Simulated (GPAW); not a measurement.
# MnSe (F-43m) in GPAW: a series of runs

One crystal, MnSe, is run at these levels: r2SCAN+U, LDA, PBEint; tasks: band structure, equation of state.

All numbers are computed with GPAW 26.7.0; they aren't measurements. Logs are shortened: lines on timing, memory, paths and dates and some standing lists are left out, and cuts for length are marked. The log counts tension as positive stress, the text compression.

## Step 1: The structure

The structure is cubic, space group F-43m (No. 216). The conventional cell has a = 5.820 Å, b = 5.820 Å, c = 5.820 Å, α = 90.00°, β = 90.00°, γ = 90.00°. Se (site symmetry -43m) has 4 Mn at 2.52 Å as nearest neighbours. Mn (site symmetry -43m) has 4 Se at 2.52 Å as nearest neighbours.

## Step 2: Band structure, r2SCAN+U, collinear spin, ferromagnetic start

run.py

```python
from ase.dft.bandgap import bandgap
from ase.io import read, write
from ase.units import GPa
from gpaw import GPAW, PW

atoms = read('POSCAR')
atoms.set_initial_magnetic_moments([0.0, 4.0])

calc = GPAW(mode=PW(600),
            xc='MGGA_X_R2SCAN+MGGA_C_R2SCAN',
            kpts={'size': (6, 6, 6), 'gamma': True},
            occupations={'name': 'fermi-dirac', 'width': 0.05},
            setups={'Mn': ':d,6.2'},
            nbands=21,
            convergence={'density': 1e-05, 'energy': 1e-05},
            maxiter=150,
            txt='gpaw.txt')
atoms.calc = calc
energy = atoms.get_potential_energy()
forces = atoms.get_forces()
stress = atoms.get_stress()
calc.write('gs.gpw')
write('result.traj', atoms)
print(f'Energy: {energy:.6f} eV')
print('Forces (eV/A):')
print(forces.round(4))
print('Stress (GPa):', (stress / GPa).round(3))
print('Moments:', calc.get_magnetic_moments().round(3))
print('Fermi level:', round(calc.get_fermi_level(), 4), 'eV')
print(f'Gap: {bandgap(calc)[0]:.4f} eV, direct: {bandgap(calc, direct=True)[0]:.4f} eV')

path = atoms.cell.bandpath('GXWKGLUWLK,UX', npoints=100, eps=1e-4)
bs_calc = calc.fixed_density(kpts=path, symmetry='off', nbands=33,
                             convergence={'bands': 'CBM+6.0', 'eigenstates': 1e-6}, txt='bands.txt')
bs = bs_calc.band_structure()
bs.write('bs.json')
print(f'Gap on the path: {bandgap(bs_calc)[0]:.4f} eV')
```

POSCAR

```
MnSe
1.0
    0.0000000000      2.9100000000      2.9100000000
    2.9100000000      0.0000000000      2.9100000000
    2.9100000000      2.9100000000      0.0000000000
Se Mn
1 1
Direct
    0.7500000000      0.7500000000      0.7500000000
    0.0000000000      0.0000000000      0.0000000000
```

Potentials or basis: GPAW PAW data sets (gpaw-data 1.2.1), pw.

Started as:

```
$ OMP_NUM_THREADS=1 python run.py
```

gpaw.txt:

```text
__  _  _
 | _ |_)|_||  |
 |__||  | ||/\| - 26.7.0

Input parameters:
  mode=PW(ecut=600.0),
  convergence={'density': 1e-05, 'energy': 1e-05},
  kpts=MonkhorstPack(size=(6, 6, 6), gamma=True),
  maxiter=150,
  nbands=21,
  occupations=Occupations(name='fermi-dirac', width=0.05),
  setups={'Mn': ':d,6.2'},
  xc=XC(name='MGGA_X_R2SCAN+MGGA_C_R2SCAN')

Diagonalizing LCAO Hamiltonian
Converting LCAO to pw mode

                     Se

       Mn

Atoms  # Å, Bohr magnetons
|   | symbol |        x |        y |        z |    initial magnetic moments |
|---|--------|----------|----------|----------|-----------------------------|
| 0 |     Se | 4.365000 | 4.365000 | 4.365000 | ( 0.0000,  0.0000,  0.0000) |
| 1 |     Mn | 0.000000 | 0.000000 | 0.000000 | ( 0.0000,  0.0000,  4.0000) |

Unit cell  # Å
| periodic |        x |        y |        z |  lengths |    angles |
|----------|----------|----------|----------|----------|-----------|
|      yes | 0.000000 | 2.910000 | 2.910000 | 4.115361 | 60.000000 |
|      yes | 2.910000 | 0.000000 | 2.910000 | 4.115361 | 60.000000 |
|      yes | 2.910000 | 2.910000 | 0.000000 | 4.115361 | 60.000000 |

Number of symmetries: 24
Symmetry operations  # r_c * U_cc + t_c -> r_c
|    | kind |            matrix            |
|----|------|------------------------------|
|  0 |  E   |  1, 0, 0,  0, 1, 0,  0, 0, 1 |
|  1 |  σ   |  1, 0, 0,  0, 0, 1,  0, 1, 0 |
|  2 |  σ   |  1, 0,-1,  0, 1,-1,  0, 0,-1 |
|  3 |  C3  |  1, 0,-1,  0, 0,-1,  0, 1,-1 |
|  4 |  C3  |  1,-1, 0,  0,-1, 1,  0,-1, 0 |
|  5 |  σ   |  1,-1, 0,  0,-1, 0,  0,-1, 1 |
|  6 |  σ   |  0, 1, 0,  1, 0, 0,  0, 0, 1 |
|  7 |  C3  |  0, 1, 0,  0, 0, 1,  1, 0, 0 |
|  8 |  C2  |  0, 1,-1,  1, 0,-1,  0, 0,-1 |
|  9 |  S4  |  0, 1,-1,  0, 0,-1,  1, 0,-1 |
| 10 |  C3  |  0, 0, 1,  1, 0, 0,  0, 1, 0 |
| 11 |  σ   |  0, 0, 1,  0, 1, 0,  1, 0, 0 |
| 12 |  S4  |  0, 0,-1,  1, 0,-1,  0, 1,-1 |
| 13 |  C3  |  0, 0,-1,  0, 1,-1,  1, 0,-1 |
| 14 |  S4  |  0,-1, 1,  1,-1, 0,  0,-1, 0 |
| 15 |  C2  |  0,-1, 1,  0,-1, 0,  1,-1, 0 |
| 16 |  C3  |  0,-1, 0,  1,-1, 0,  0,-1, 1 |
| 17 |  S4  |  0,-1, 0,  0,-1, 1,  1,-1, 0 |
| 18 |  S4  | -1, 1, 0, -1, 0, 1, -1, 0, 0 |
| 19 |  C3  | -1, 1, 0, -1, 0, 0, -1, 0, 1 |
| 20 |  C3  | -1, 0, 1, -1, 1, 0, -1, 0, 0 |
| 21 |  S4  | -1, 0, 1, -1, 0, 0, -1, 1, 0 |
| 22 |  σ   | -1, 0, 0, -1, 1, 0, -1, 0, 1 |
| 23 |  C2  | -1, 0, 0, -1, 0, 1, -1, 1, 0 |

BZ-sampling:
  Number of BZ points: 216
  Number of IBZ points: 16

  Monkhorst-Pack size: [6, 6, 6]
  Monkhorst-Pack shift: [0.08333333333333333, 0.08333333333333333, 0.08333333333333333]

K-points  # in reciprocal-cell coordinates
|     |                                coordinates |     weight |
|-----|--------------------------------------------|------------|
|   0 | (  0.00000000,   0.00000000,   0.00000000) | 0.00462963 |
|   1 | (  0.16666667,   0.16666667,   0.00000000) | 0.02777778 |
|   2 | (  0.16666667,   0.16666667,   0.16666667) | 0.03703704 |
|   3 | (  0.33333333,   0.16666667,   0.16666667) | 0.05555556 |
|   4 | (  0.33333333,   0.33333333,  -0.33333333) | 0.05555556 |
|   5 | (  0.33333333,   0.33333333,   0.00000000) | 0.02777778 |
|   6 | (  0.33333333,   0.33333333,   0.16666667) | 0.11111111 |
|   7 | (  0.33333333,   0.33333333,   0.33333333) | 0.03703704 |
|   8 | (  0.50000000,   0.33333333,  -0.33333333) | 0.11111111 |
|   9 | (  0.50000000,   0.33333333,  -0.16666667) | 0.05555556 |
| ... |                                            |            |
|  15 | (  0.50000000,   0.50000000,   0.50000000) | 0.01851852 |

Plane wave coefficients: 1676
Cutoff: 600.0 eV

Spin-components: 2 (collinear spins)
Bands:           21
Projectors:      11
Spin-degeneracy: 1
Datatype:        complex128

Parallelization:
  kpt:    1
  domain: 1
  band:   1

Density:
  Valence electrons: 21.0
  Components: 2
  Grid points: [24 24 24]
  Charge: 0.0  # |e|

Potential:
  Grid points: [24 24 24]

species:
  Se:
    name:    Selenium
    Z:       34.0
    valence: 6
    core:    28
    charge:  0.0  # [|e|]
[... 39 lines left out ...]
    |   3p |  6.000 |     -54.597 |    1.281 |
    |   4p |  0.000 |      -1.371 |    1.281 |
    |   3d |  5.000 |      -6.771 |    1.138 |
    |    d |        |      20.441 |    1.138 |

    Using partial waves for Mn as LCAO basis

Reference energy: -97617.620203  # eV

eigensolver:
  PPCG
  Converge bands: occupied
  niter=2

density mixing:
  MSR1-Mixer
  Pratt-step length: 0.05
  Maximum mixing coefficient: 0.75
  Old densities: 10
  SVD Regularization: 0.005
  Good broyden scale: 1.0
  Trust region scale: 1.0
  Backstep threshold: 4.0
  History deletion threshold: 6.0
  Fourier metric: weight=20.0, sigma=0.015

occupation numbers:
  Fermi-Dirac:
    width: 0.0500  # eV

poisson solver:
  ecut: 4800.0  # eV

xc functional:
  name: MGGA_X_R2SCAN+MGGA_C_R2SCAN with 2 nearest neighbor stencil

convergence criteria:
- Maximum integral of absolute [dens]ity change: 1e-05 electrons / valence electron
- Maximum [total energy] change in last 3 cyles: 1e-05 eV / valence electron
- Maximum integral of absolute [eigenst]ate change: 4e-08 eV^2 / valence electron
maximum number of iterations: 150

SCF iterations
|iter     | |      energy | eigst |  dens |  magmom |
|---------|-|-------------|-------|-------|---------|
|iter:   1| |  -31.778156 | +0.02 |       |  +4.0041|
|iter:   2| |  -28.170757 | -1.49 | -0.95 |  +4.0539|
|iter:   3| |-594785.114545 | +4.91 | -0.95 |+356.3606|
|iter:   4| |  -15.544480 | +3.41 | +1.91 |  +4.9844|
|iter:   5| |  -28.628373 | +1.17 | -0.58 |  +4.6818|
|iter:   6| |  -28.720867 | -0.56 | -1.36 |  +4.7996|
|iter:   7| |  -28.760484 | -2.28 | -1.67 |  +4.9628|
|iter:   8| |  -28.765562 | -3.13 | -2.11 |  +4.9964|
|iter:   9| |  -28.765612 | -4.87 | -2.63 |  +5.0008|
|iter:  10| |  -28.765738c| -4.63 | -3.01 |  +5.0006|
|iter:  11| |  -28.765745c| -5.78 | -3.66 |  +5.0001|
|iter:  12| |  -28.765745c| -6.98 | -4.05 |  +5.0001|
|iter:  13| |  -28.765745c| -7.57c| -4.49 |  +5.0001|
|iter:  14| |  -28.765745c| -7.95c| -4.76 |  +5.0000|
|iter:  15| |  -28.765745c| -8.12c| -5.05c|  +5.0000|

Converged in 15 steps
Energy contributions relative to reference atoms: (reference = -97617.620203)

Energy contributions:
  Kinetic:          46.128052
  Coulomb:         -39.007468
  Zero:             -0.024994
  External:          0.000000
  Xc:              -35.861336
  Entropy:          -0.000000
  Spinorbit:         0.000000
  ----------------------------
  Free energy:     -28.765745
  Extrapolated:    -28.765745

dipole moment: (-9.363092, -9.363092, -9.363092)  # |e|*Ang

Total magnetic moment: (0.000000, 0.000000, 5.000002)

Local magnetic moments
|        x |        y |         z |
|----------|----------|-----------|
| 0.000000 | 0.000000 | -0.009732 |  # Se   0
| 0.000000 | 0.000000 |  4.616842 |  # Mn   1

Fermi level: 5.065
Eigenvalues  # (at kpt = [0.000, 0.000, 0.000])
| band index |      eig [eV] | occ [0-1] |      eig [eV] | occ [0-1] |
|------------|---------------|-----------|---------------|-----------|
|          0 |       -80.442 |     1.000 |       -73.793 |     1.000 |
|        ... |               |           |               |           |
|          3 |       -48.017 |     1.000 |       -41.432 |     1.000 |
|          4 |        -9.523 |     1.000 |        -9.405 |     1.000 |
|          5 |        -2.669 |     1.000 |         2.290 |     1.000 |
|          6 |        -2.669 |     1.000 |         2.290 |     1.000 |
|          7 |        -2.669 |     1.000 |         2.290 |     1.000 |
|          8 |        -1.955 |     1.000 |         6.997 |     0.000 |
|          9 |        -1.955 |     1.000 |         9.308 |     0.000 |
|         10 |         4.222 |     1.000 |         9.308 |     0.000 |
|         11 |         4.222 |     1.000 |        11.470 |     0.000 |
|         12 |         4.222 |     1.000 |        11.470 |     0.000 |
|         13 |         5.855 |     0.000 |        11.470 |     0.000 |
|         14 |        10.651 |     0.000 |        11.949 |     0.000 |
|         15 |        10.651 |     0.000 |        11.949 |     0.000 |
|         16 |        10.651 |     0.000 |        11.949 |     0.000 |
|         17 |        15.524 |     0.000 |        17.061 |     0.000 |
|        ... |               |           |               |           |
|         20 |        16.726 |     0.000 |        18.220 |     0.000 |

Gap: 1.633 eV
Transition (v -> c):
  (s=0, k=0, n=12, [0.00, 0.00, 0.00]) -> (s=0, k=0, n=13, [0.00, 0.00, 0.00])
No difference between direct/indirect transitions

Forces  # eV/Ang
|       x |        y |        z |
|---------|----------|----------|
| 0.00000 | -0.00000 |  0.00000 |  # Se   0
| 0.00000 | -0.00000 | -0.00000 |  # Mn   1

Stress tensor  # eV/Ang^3
|         x |         y |         z |
|-----------|-----------|-----------|
| -0.050741 |  0.000000 |  0.000000 |
|  0.000000 | -0.050741 |  0.000000 |
|  0.000000 |  0.000000 | -0.050741 |

# Writing to gs.gpw (mode='')
```

Run time: 5.2 min. Hardware: 1 thread of Arm Neoverse V2, shared host; peak memory 0.52 GiB.

Results:

```
Free energy             : -28.7657 eV
Pressure                : 8.1 GPa
Band gap on the k mesh  : 1.63 eV, direct
Band gap along the path : 1.63 eV, direct
Net moment              : 5.00 μB per cell
Site moments            : Se -0.01; Mn +4.62 μB
```

Levels at the corners of the path, in eV from the valence-band top:
Spin up:
| point | band 9 | band 10 | band 11 | band 12 | band 13 | band 14 | band 15 | band 16 | band 17 |
| --- | --- | --- | --- | --- | --- | --- | --- | --- | --- |
| Γ | -6.18 | -6.18 | 0.00 | 0.00 | 0.00 | 1.63 | 6.43 | 6.43 | 6.43 |
| X | -6.08 | -5.93 | -4.15 | -2.35 | -2.35 | 2.89 | 4.48 | 10.49 | 11.57 |
| W | -6.23 | -5.69 | -4.18 | -2.88 | -2.71 | 5.10 | 6.64 | 7.12 | 7.75 |
| K | -6.13 | -5.75 | -4.26 | -3.15 | -1.90 | 3.85 | 6.07 | 9.01 | 9.29 |
| Γ | -6.18 | -6.18 | 0.00 | 0.00 | 0.00 | 1.63 | 6.43 | 6.43 | 6.43 |
| L | -6.14 | -5.94 | -5.06 | -0.92 | -0.92 | 3.39 | 6.68 | 6.68 | 7.77 |
| U | -6.13 | -5.75 | -4.26 | -3.15 | -1.90 | 3.85 | 6.07 | 9.01 | 9.29 |
| W | -6.23 | -5.69 | -4.18 | -2.88 | -2.71 | 5.10 | 6.64 | 7.12 | 7.75 |
| L | -6.14 | -5.94 | -5.06 | -0.92 | -0.92 | 3.39 | 6.68 | 6.68 | 7.77 |
| K | -6.13 | -5.75 | -4.26 | -3.15 | -1.90 | 3.85 | 6.07 | 9.01 | 9.29 |
| U | -6.13 | -5.75 | -4.26 | -3.15 | -1.90 | 3.85 | 6.07 | 9.01 | 9.29 |
| X | -6.08 | -5.93 | -4.15 | -2.35 | -2.35 | 2.89 | 4.48 | 10.49 | 11.57 |
Spin down:
| point | band 4 | band 5 | band 6 | band 7 | band 8 | band 9 | band 10 | band 11 | band 12 | band 13 |
| --- | --- | --- | --- | --- | --- | --- | --- | --- | --- | --- |
| Γ | -45.65 | -13.63 | -1.93 | -1.93 | -1.93 | 2.78 | 5.09 | 5.09 | 7.25 | 7.25 |
| X | -45.65 | -12.78 | -4.39 | -2.55 | -2.55 | 2.10 | 3.76 | 5.69 | 5.69 | 6.00 |
| W | -45.65 | -12.77 | -3.73 | -3.50 | -2.78 | 2.90 | 4.54 | 5.49 | 5.71 | 6.48 |
| K | -45.65 | -12.79 | -4.00 | -3.39 | -2.38 | 2.77 | 4.34 | 5.22 | 6.13 | 6.26 |
| Γ | -45.65 | -13.63 | -1.93 | -1.93 | -1.93 | 2.78 | 5.09 | 5.09 | 7.25 | 7.25 |
| L | -45.65 | -12.99 | -4.61 | -2.06 | -2.06 | 3.98 | 4.95 | 4.95 | 5.83 | 5.94 |
| U | -45.65 | -12.79 | -4.00 | -3.39 | -2.38 | 2.77 | 4.34 | 5.22 | 6.13 | 6.26 |
| W | -45.65 | -12.77 | -3.73 | -3.50 | -2.78 | 2.90 | 4.54 | 5.49 | 5.71 | 6.48 |
| L | -45.65 | -12.99 | -4.61 | -2.06 | -2.06 | 3.98 | 4.95 | 4.95 | 5.83 | 5.94 |
| K | -45.65 | -12.79 | -4.00 | -3.39 | -2.38 | 2.77 | 4.34 | 5.22 | 6.13 | 6.26 |
| U | -45.65 | -12.79 | -4.00 | -3.39 | -2.38 | 2.77 | 4.34 | 5.22 | 6.13 | 6.26 |
| X | -45.65 | -12.78 | -4.39 | -2.55 | -2.55 | 2.10 | 3.76 | 5.69 | 5.69 | 6.00 |

Caveat: the PAW data sets were made with another functional, which shifts forces and pressure a little; a cell with one magnetic atom can't hold antiferromagnetic order, which such compounds often take. The state reached can hang on the start; a lower one may exist.

(Part 1 of 2 ends here.)
